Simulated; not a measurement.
**CeS across functionals**

```
Ce S
1.0
     0.00000    2.84161    2.84161
     2.84161    0.00000    2.84161
     2.84161    2.84161    0.00000
Ce S
1 1
Direct
  0.00000 0.00000 0.00000
  0.50000 0.50000 0.50000
```

Atoms are numbered in the order listed.

Conventional cell: a = 5.683 Å, b = 5.683 Å, c = 5.683 Å, α = 90.00°, β = 90.00°, γ = 90.00°. Around Ce (atom 1) lie 6 S at 2.84 Å. S (atom 2) has 6 Ce at 2.84 Å as nearest neighbours.

Structure from Materials Project entry mp-1096 (possibly hypothetical), not relaxed further.

Where the f shell is localised, expect the real compound to differ from this run without U.

No spin–orbit coupling, which matters for the heavy atoms here.

One fixed cell is solved with several functionals by frozen-core PAW, scalar-relativistically. A positive pressure means that the functional wants a larger cell.

The PAW files were made with PBE; their cores are remade for each functional.

Numerical set-up: a Γ-centred 10×10×10 k mesh, Fermi–Dirac smearing of 0.03 eV, cutoff 420 eV, no spin polarisation.

Cutoffs: PBE 420 eV, LDA 420 eV, PBEsol 420 eV, r²SCAN 500 eV.

```
setting  P (GPa)  lowest level at Γ above −25 eV, from the valence-band top or, without a gap, the Fermi level (eV)
    PBE     0.18                                                                                             -17.41
    LDA    -5.62                                                                                             -17.32
 PBEsol    -3.84                                                                                             -17.35
 r²SCAN     0.11                                                                                             -18.43
```

Timing: 4 timed runs behind this (inputs of 2 atoms) took 6.7 to 23 s of wall time each, on one thread (processor not recorded). Launch command: `dft run input.yaml --threads 1 --pin off --max-ram 3072MiB --backend cpu --events-out ev --progress --plain --runs-dir out`. The program was a development build.
